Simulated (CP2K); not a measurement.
# AlPt3 (Pm-3m) in CP2K: equation of state, part 2 of 2

CP2K 2026.2. Earlier steps stand in the parts before.

**4. Single point, PBE, 15.01 Å³/atom (volume scaled by 1.02)**

File alpt3_eos.inp:

```
&GLOBAL
  PROJECT alpt3_eos
  RUN_TYPE ENERGY_FORCE
  PRINT_LEVEL LOW
&END GLOBAL
&FORCE_EVAL
  METHOD QS
  STRESS_TENSOR ANALYTICAL
  &DFT
    BASIS_SET_FILE_NAME BASIS_MOLOPT_UZH
    POTENTIAL_FILE_NAME POTENTIAL_UZH
    WFN_RESTART_FILE_NAME previous-RESTART.kp
    &MGRID
      CUTOFF 450
      REL_CUTOFF 60
      NGRIDS 4
    &END MGRID
    &QS
      METHOD GPW
      EPS_DEFAULT 1.0E-10
    &END QS
    &KPOINTS
      SCHEME MONKHORST-PACK 7 7 7
      GAMMA_CENTERED T
      SYMMETRY T
      SYMMETRY_BACKEND SPGLIB
    &END KPOINTS
    &SCF
      SCF_GUESS RESTART
      EPS_SCF 1.0E-6
      MAX_SCF 100
      ADDED_MOS 23
      CHOLESKY OFF
      EPS_EIGVAL 1.0E-7
      &DIAGONALIZATION ON
        ALGORITHM STANDARD
      &END DIAGONALIZATION
      &MIXING ON
        METHOD BROYDEN_MIXING
        ALPHA 0.4
        BETA 1.5
        NBUFFER 8
      &END MIXING
      &SMEAR ON
        METHOD FERMI_DIRAC
        ELECTRONIC_TEMPERATURE 580.23
      &END SMEAR
    &END SCF
    &XC
      &XC_FUNCTIONAL PBE
      &END XC_FUNCTIONAL
    &END XC
    &PRINT
      &KPOINTS ON
      &END KPOINTS
      &MULLIKEN ON
      &END MULLIKEN
      &MO ON
        ENERGIES T
        OCCUPATION_NUMBERS T
        &EACH
          QS_SCF 0
        &END EACH
        ADD_LAST NUMERIC
      &END MO
    &END PRINT
  &END DFT
  &SUBSYS
    &CELL
      A 3.9156936281 0.0000000000 0.0000000000
      B 0.0000000000 3.9156936281 0.0000000000
      C 0.0000000000 0.0000000000 3.9156936281
      PERIODIC XYZ
    &END CELL
    &COORD
      Pt  1.9578468141 0.0000000000 1.9578468141
      Pt  1.9578468141 1.9578468141 0.0000000000
      Pt  0.0000000000 1.9578468141 1.9578468141
      Al  0.0000000000 0.0000000000 0.0000000000
    &END COORD
    &KIND Pt
      BASIS_SET TZVP-MOLOPT-PBE-GTH-q18
      POTENTIAL GTH-PBE-q18
    &END KIND
    &KIND Al
      BASIS_SET TZVP-MOLOPT-PBE-GTH-q3
      POTENTIAL GTH-PBE-q3
    &END KIND
    &PRINT
      &ATOMIC_COORDINATES ON
      &END ATOMIC_COORDINATES
      &CELL ON
      &END CELL
      &SYMMETRY ON
      &END SYMMETRY
    &END PRINT
  &END SUBSYS
  &PRINT
    &FORCES ON
    &END FORCES
    &STRESS_TENSOR ON
    &END STRESS_TENSOR
  &END PRINT
&END FORCE_EVAL
```

Potentials or basis: POTENTIAL_UZH Pt GTH-PBE-q18, Al GTH-PBE-q3; TZVP-MOLOPT-PBE-GTH basis.

Started as:

```
> OMP_NUM_THREADS=1 mpirun -n 2 cp2k.psmp -i alpt3_eos.inp -o alpt3_eos.out
```

alpt3_eos.out:

```text

 CP2K| version string:                                       CP2K version 2026.2
 CP2K| Input file name                                             alpt3_eos.inp

 GLOBAL| Force Environment number                                              1
 GLOBAL| Basis set file name                                    BASIS_MOLOPT_UZH
 GLOBAL| Potential file name                                       POTENTIAL_UZH
 GLOBAL| MM Potential file name                                     MM_POTENTIAL
 GLOBAL| Coordinate file name                                      __STD_INPUT__
 GLOBAL| Method name                                                        CP2K
 GLOBAL| Project name                                                  alpt3_eos
 GLOBAL| Run type                                                   ENERGY_FORCE
 GLOBAL| FFT library                                                       FFTW3
 GLOBAL| Diagonalization library                                       ScaLAPACK
 GLOBAL| Cholesky decomposition library                                ScaLAPACK
 GLOBAL| DGEMM library                                                      BLAS
 GLOBAL| Direct generalized diagonalization requested                          F
 GLOBAL| Matrix multiplication library                                 ScaLAPACK
 GLOBAL| Global print level                                                  LOW
 GLOBAL| Total number of message passing processes                             2
 GLOBAL| Number of threads for this process                                    1
 GLOBAL| CPU model name                          AMD EPYC 9R45 96-Core Processor

 CELL| Volume [angstrom^3]:                                            60.037986
 CELL| Vector a [angstrom]:       3.916     0.000     0.000   |a| =     3.915694
 CELL| Vector b [angstrom]:       0.000     3.916     0.000   |b| =     3.915694
 CELL| Vector c [angstrom]:       0.000     0.000     3.916   |c| =     3.915694
 CELL| Angle (b,c), alpha [degree]:                                    90.000000
 CELL| Angle (a,c), beta  [degree]:                                    90.000000
 CELL| Angle (a,b), gamma [degree]:                                    90.000000
 CELL| Numerically orthorhombic:                                             YES
 CELL| Periodicity                                                           XYZ

 CELL_REF| Volume [angstrom^3]:                                        60.037986
 CELL_REF| Vector a [angstrom     3.916     0.000     0.000   |a| =     3.915694
 CELL_REF| Vector b [angstrom     0.000     3.916     0.000   |b| =     3.915694
 CELL_REF| Vector c [angstrom     0.000     0.000     3.916   |c| =     3.915694
 CELL_REF| Angle (b,c), alpha [degree]:                                90.000000
 CELL_REF| Angle (a,c), beta  [degree]:                                90.000000
 CELL_REF| Angle (a,b), gamma [degree]:                                90.000000
 CELL_REF| Numerically orthorhombic:                                         YES
 CELL_REF| Periodicity                                                       XYZ

[... 9 lines left out ...]

  Total number of            - Atomic kinds:                                   2
                             - Atoms:                                          4
                             - Shell sets:                                     4
                             - Shells:                                        40
                             - Primitive Cartesian functions:                 22
                             - Cartesian basis functions:                    141
                             - Spherical basis functions:                    122

  Maximum angular momentum of- Orbital basis functions:                        3
                             - Local part of the GTH pseudopotential:          2
                             - Non-local part of the GTH pseudopotential:      5

 MODULE QUICKSTEP: ATOMIC COORDINATES IN ANGSTROM

   Atom Kind Element         X             Y             Z       Z(eff)     Mass
      1    1 Pt   78      1.957847      0.000000      1.957847  18.0000 195.0840
[... 49 lines left out ...]
 BRILLOUIN|     3           0.06997       -0.42857       -0.42857       -0.14286
 BRILLOUIN|     4           0.03499       -0.42857       -0.42857        0.00000
 BRILLOUIN|     5           0.06997       -0.42857       -0.28571       -0.28571
 BRILLOUIN|     6           0.13994       -0.42857       -0.28571       -0.14286
[... 12 lines left out ...]
 BRILLOUIN|    19           0.01749       -0.14286        0.00000        0.00000
 BRILLOUIN|    20           0.00292        0.00000        0.00000        0.00000
 *******************************************************************************

 Extrapolation method: initial_guess

 Number of electrons:                                                         57
 Number of occupied orbitals:                                                 29
 Number of molecular orbitals:                                                52

 Number of orbital functions:                                                122
 Number of independent orbital functions:                                    122

 SCF WAVEFUNCTION OPTIMIZATION

  Step     Update method      Convergence         Total energy    Change
  ------------------------------------------------------------------------------
     1 NoMix/Diag. 0.40E+00     0.02263591      -362.7790971693 -3.63E+02
     2 Broy./Diag. 0.40E+00     0.00208121      -362.8323779577 -5.33E-02
     3 Broy./Diag. 0.40E+00     0.00304112      -362.8060716197  2.63E-02
     4 Broy./Diag. 0.40E+00     0.00041949      -362.7947991633  1.13E-02
     5 Broy./Diag. 0.40E+00     0.00009617      -362.7972023425 -2.40E-03
     6 Broy./Diag. 0.40E+00     0.00010298      -362.7975780301 -3.76E-04
     7 Broy./Diag. 0.40E+00     0.00001597      -362.7974031412  1.75E-04
     8 Broy./Diag. 0.40E+00     0.00000440      -362.7974347207 -3.16E-05
     9 Broy./Diag. 0.40E+00     0.00000182      -362.7974235738  1.11E-05
    10 Broy./Diag. 0.40E+00     0.00000030      -362.7974193404  4.23E-06

  *** SCF run converged in    10 steps ***

  Electronic density on regular grids:        -56.9999993519        0.0000006481
  Core density on regular grids:               56.9999999959       -0.0000000041
  Total charge density on r-space grids:        0.0000006440
  Total charge density g-space grids:           0.0000006440

  Overlap energy of the core charge distribution:               0.00000000010517
  Self energy of the core charge distribution:               -553.77276266362026
  Core Hamiltonian energy:                                    123.00545542262245
  Hartree energy:                                             104.02943245454308
  Exchange-correlation energy:                                -36.05867951245165
  Electronic entropic energy:                                  -0.00086504154667
  Fermi energy:                                                 0.51296508143997

  Total energy:                                              -362.79741934039407
  Total energy (extrapolated to T->0):                       -362.79698681962071

 MO| EIGENVALUES AND OCCUPATION NUMBERS FOR K POINT 1
 MO|
 MO|  Index      Eigenvalue [a.u.]        Eigenvalue [eV]             Occupation
 MO|      1              -3.097419             -84.285066               2.000000
 MO|      2              -3.097361             -84.283482               2.000000
 MO|      3              -3.097361             -84.283482               2.000000
 MO|      4              -1.442707             -39.258061               2.000000
 MO|      5              -1.436582             -39.091386               2.000000
 MO|      6              -1.436533             -39.090052               2.000000
[... 566 lines left out ...]
 MO|     51               1.468514              39.960311               0.000000
 MO|     52               1.516114              41.255570               0.000000
 MO| Sum:                                                              56.000011
 MO| E(Fermi):            0.512965 a.u.         13.958490 eV

 !-----------------------------------------------------------------------------!
                     Mulliken Population Analysis

 #  Atom  Element  Kind  Atomic population                           Net charge
       1     Pt       1         18.090116                             -0.090116
       2     Pt       1         18.090116                             -0.090116
       3     Pt       1         18.090116                             -0.090116
       4     Al       2          2.729653                              0.270347
 # Total charge                             57.000000                 -0.000000

 !-----------------------------------------------------------------------------!

 ENERGY| Total FORCE_EVAL ( QS ) energy [hartree]           -362.797419888906120

 FORCES| Atomic forces [hartree/bohr]
 FORCES|   Atom     x               y               z               |f|
 FORCES|      1 -1.83956623E-08 -1.84525175E-08 -1.83995404E-08   3.18973178E-08
 FORCES|      2 -1.83993782E-08 -1.83960716E-08 -1.84466286E-08   3.18940539E-08
 FORCES|      3 -1.84507430E-08 -1.83962338E-08 -1.84004246E-08   3.18971310E-08
 FORCES|      4 -8.26578356E-12 -8.68339983E-12 -7.53055047E-12   1.41574645E-11
 FORCES| Sum    -5.52540493E-08 -5.52535063E-08 -5.52541242E-08
 FORCES| Total atomic force                                       9.57025505E-08

 STRESS| Analytical stress tensor [bar]
 STRESS|                        x                   y                   z
 STRESS|      x        2.08697686846E+03  -1.54892973933E-02  -1.54930585169E-02
 STRESS|      y       -1.54892973933E-02   2.08697453727E+03  -1.54955511357E-02
 STRESS|      z       -1.54930585169E-02  -1.54955511357E-02   2.08660678189E+03
 STRESS| 1/3 Trace                                             2.08685272921E+03
 STRESS| Determinant                                           9.08814819831E+09

 STRESS| Eigenvectors and eigenvalues of the analytical stress tensor [bar]
 STRESS|                        1                   2                   3
 STRESS| Eigenvalues   2.08660542853E+03   2.08696152131E+03   2.08699123779E+03
 STRESS|      x           0.043454824102      0.677518362825      0.734221047300
 STRESS|      y           0.043724689330      0.732921310286     -0.678906845209
 STRESS|      z           0.998098106303     -0.061605364733     -0.002224686689
```

What came out:

```yaml
Free_energy: -9872.2199 eV
Pressure: 0.2 GPa
Band_gap_on_the_k_mesh: none (metal or under the smearing width)
Mulliken_charges: Pt -0.09; Al +0.27 e
```

Caveat: Mulliken charges move with the basis; the basis of atomic orbitals isn't converged, which shifts pressures, moduli and gaps.

**5. Single point, PBE, 14.13 Å³/atom (volume scaled by 0.96)**

Changes to alpt3_eos.inp since step 4:

```diff
@@ -69,5 +69,5 @@
     &CELL
-      A 3.9156936281 0.0000000000 0.0000000000
-      B 0.0000000000 3.9156936281 0.0000000000
-      C 0.0000000000 0.0000000000 3.9156936281
+      A 3.8373586502 0.0000000000 0.0000000000
+      B 0.0000000000 3.8373586502 0.0000000000
+      C 0.0000000000 0.0000000000 3.8373586502
       PERIODIC XYZ
@@ -75,5 +75,5 @@
     &COORD
-      Pt  1.9578468141 0.0000000000 1.9578468141
-      Pt  1.9578468141 1.9578468141 0.0000000000
-      Pt  0.0000000000 1.9578468141 1.9578468141
+      Pt  1.9186793251 0.0000000000 1.9186793251
+      Pt  1.9186793251 1.9186793251 0.0000000000
+      Pt  0.0000000000 1.9186793251 1.9186793251
       Al  0.0000000000 0.0000000000 0.0000000000
```

Started as:

```
> OMP_NUM_THREADS=1 mpirun -n 2 cp2k.psmp -i alpt3_eos.inp -o alpt3_eos.out
```

It converged, with:

- Free energy: -9872.0477 eV
- Pressure: 16.4 GPa
- Band gap on the k mesh: none (metal or under the smearing width)
- Mulliken charges: Pt -0.10; Al +0.30 e

Caveat: Mulliken charges move with the basis; the basis of atomic orbitals isn't converged, which shifts pressures, moduli and gaps.

**6. Single point, PBE, 15.30 Å³/atom (volume scaled by 1.04)**

Changes to alpt3_eos.inp since step 5:

```diff
@@ -69,5 +69,5 @@
     &CELL
-      A 3.8373586502 0.0000000000 0.0000000000
-      B 0.0000000000 3.8373586502 0.0000000000
-      C 0.0000000000 0.0000000000 3.8373586502
+      A 3.9411209226 0.0000000000 0.0000000000
+      B 0.0000000000 3.9411209226 0.0000000000
+      C 0.0000000000 0.0000000000 3.9411209226
       PERIODIC XYZ
@@ -75,5 +75,5 @@
     &COORD
-      Pt  1.9186793251 0.0000000000 1.9186793251
-      Pt  1.9186793251 1.9186793251 0.0000000000
-      Pt  0.0000000000 1.9186793251 1.9186793251
+      Pt  1.9705604613 0.0000000000 1.9705604613
+      Pt  1.9705604613 1.9705604613 0.0000000000
+      Pt  0.0000000000 1.9705604613 1.9705604613
       Al  0.0000000000 0.0000000000 0.0000000000
```

Potentials or basis: POTENTIAL_UZH Pt GTH-PBE-q18, Al GTH-PBE-q3; TZVP-MOLOPT-PBE-GTH basis.

Started as:

```
> OMP_NUM_THREADS=1 mpirun -n 2 cp2k.psmp -i alpt3_eos.inp -o alpt3_eos.out
```

Results (log left out):

| Quantity | Value |
| --- | --- |
| Free energy | -9872.2056 eV |
| Pressure | -4.0 GPa |
| Band gap on the k mesh | none (metal or under the smearing width) |
| Mulliken charges | Pt -0.09; Al +0.26 e |

Caveat: Mulliken charges move with the basis; the basis of atomic orbitals isn't converged, which shifts pressures, moduli and gaps.

**7. Single point, PBE, 13.83 Å³/atom (volume scaled by 0.94)**

Changes to alpt3_eos.inp since step 6:

```diff
@@ -69,5 +69,5 @@
     &CELL
-      A 3.9411209226 0.0000000000 0.0000000000
-      B 0.0000000000 3.9411209226 0.0000000000
-      C 0.0000000000 0.0000000000 3.9411209226
+      A 3.8105230964 0.0000000000 0.0000000000
+      B 0.0000000000 3.8105230964 0.0000000000
+      C 0.0000000000 0.0000000000 3.8105230964
       PERIODIC XYZ
@@ -75,5 +75,5 @@
     &COORD
-      Pt  1.9705604613 0.0000000000 1.9705604613
-      Pt  1.9705604613 1.9705604613 0.0000000000
-      Pt  0.0000000000 1.9705604613 1.9705604613
+      Pt  1.9052615482 0.0000000000 1.9052615482
+      Pt  1.9052615482 1.9052615482 0.0000000000
+      Pt  0.0000000000 1.9052615482 1.9052615482
       Al  0.0000000000 0.0000000000 0.0000000000
```

Started as:

```
> OMP_NUM_THREADS=1 mpirun -n 2 cp2k.psmp -i alpt3_eos.inp -o alpt3_eos.out
```

The run converged. Its results:

```
Free energy            : -9871.9028 eV
Pressure               : 23.2 GPa
Band gap on the k mesh : none (metal or under the smearing width)
Mulliken charges       : Pt -0.11; Al +0.32 e
```

Caveat: Mulliken charges move with the basis; the basis of atomic orbitals isn't converged, which shifts pressures, moduli and gaps.

**8. Single point, PBE, 15.60 Å³/atom (volume scaled by 1.06)**

Changes to alpt3_eos.inp since step 7:

```diff
@@ -69,5 +69,5 @@
     &CELL
-      A 3.8105230964 0.0000000000 0.0000000000
-      B 0.0000000000 3.8105230964 0.0000000000
-      C 0.0000000000 0.0000000000 3.8105230964
+      A 3.9662242805 0.0000000000 0.0000000000
+      B 0.0000000000 3.9662242805 0.0000000000
+      C 0.0000000000 0.0000000000 3.9662242805
       PERIODIC XYZ
@@ -75,5 +75,5 @@
     &COORD
-      Pt  1.9052615482 0.0000000000 1.9052615482
-      Pt  1.9052615482 1.9052615482 0.0000000000
-      Pt  0.0000000000 1.9052615482 1.9052615482
+      Pt  1.9831121403 0.0000000000 1.9831121403
+      Pt  1.9831121403 1.9831121403 0.0000000000
+      Pt  0.0000000000 1.9831121403 1.9831121403
       Al  0.0000000000 0.0000000000 0.0000000000
```

Started as:

```
> OMP_NUM_THREADS=1 mpirun -n 2 cp2k.psmp -i alpt3_eos.inp -o alpt3_eos.out
```

The run converged. Its results:

```yaml
Free_energy: -9872.1621 eV
Pressure: -7.7 GPa
Band_gap_on_the_k_mesh: none (metal or under the smearing width)
Mulliken_charges: Pt -0.09; Al +0.26 e
```

Caveat: Mulliken charges move with the basis; the basis of atomic orbitals isn't converged, which shifts pressures, moduli and gaps.

**9. Equation of state, PBE**

Potentials or basis: POTENTIAL_UZH Pt GTH-PBE-q18, Al GTH-PBE-q3; TZVP-MOLOPT-PBE-GTH basis.

This step only gathers the single runs of the series.

Results:

| Item | Value |
| --- | --- |
| Equilibrium volume | 15.02 Å³/atom |
| Bulk modulus | 227 GPa |
| Pressure derivative of the bulk modulus | 5.1 |

Energy against volume, from the lowest point:
| volume (Å³/atom) | energy (meV/atom) |
| --- | --- |
| 13.832 | 79.26 |
| 14.127 | 43.05 |
| 14.421 | 18.62 |
| 14.715 | 4.67 |
| 15.009 | 0.00 |
| 15.304 | 3.57 |
| 15.598 | 14.44 |

Caveat: the basis of atomic orbitals isn't converged, which shifts pressures, moduli and gaps.
